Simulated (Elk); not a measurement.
## Ga under changes of volume

One of the cells (18.543 Å³/atom); the others are scaled copies at fixed shape and fractional positions:

```
Ga
1.0
     1.38300   -4.02650    0.00000
     1.38300    4.02650    0.00000
    -0.11745    0.00000    3.32993
Ga
2
Direct
  0.13100 0.86900 0.75000
  0.86900 0.13100 0.25000
```

This isn't the form of Ga at room conditions, which is orthorhombic.

- Program: Elk 11.2.3 (patched build)
- Functional: LDA
- Potentials or basis: APW+lo converged
- rgkmax: 10
- k mesh: 10 × 10 × 8
- Occupations: fermi-dirac, width 0.05 eV
- Spin: no spin polarisation

```tsv
volume (Å³/atom)	energy over the lowest point (meV/atom)	largest force (eV/Å)
17.431	0.00	0.206
17.801	2.80	0.198
18.172	?	?
18.543	16.54	0.179
18.914	26.76	0.169
19.285	38.77	0.157
19.656	52.28	0.146
```

Question: What does the run at 18.172 Å³/atom give?

Answer: Energy over the lowest point 8.43 meV/atom; largest force 0.189 eV/Å.

Worked out: A Birch-Murnaghan fit of order 3 (a polynomial in V^(-2/3)) to the other rows has its minimum at 17.30 Å³/atom, just outside them, with B0 = V·E''(V) = 71 GPa and B' = 6.0 at fixed shape and positions, which overstates the stiffness. It gives 8.44 meV/atom at 18.172 Å³/atom, against the run's 8.43.

Energies are extrapolated to zero smearing.

Caveats: some core charge leaks from the spheres.

Cost: 7 timed runs behind this (LDA equation of state; inputs of 2 atoms) took 4.8 to 5.5 min of wall time each (median 5.1 min), on 2 threads of Arm Neoverse V1. Launch command: `OMP_NUM_THREADS=2 elk`. The hosts were shared, so the times are rough.
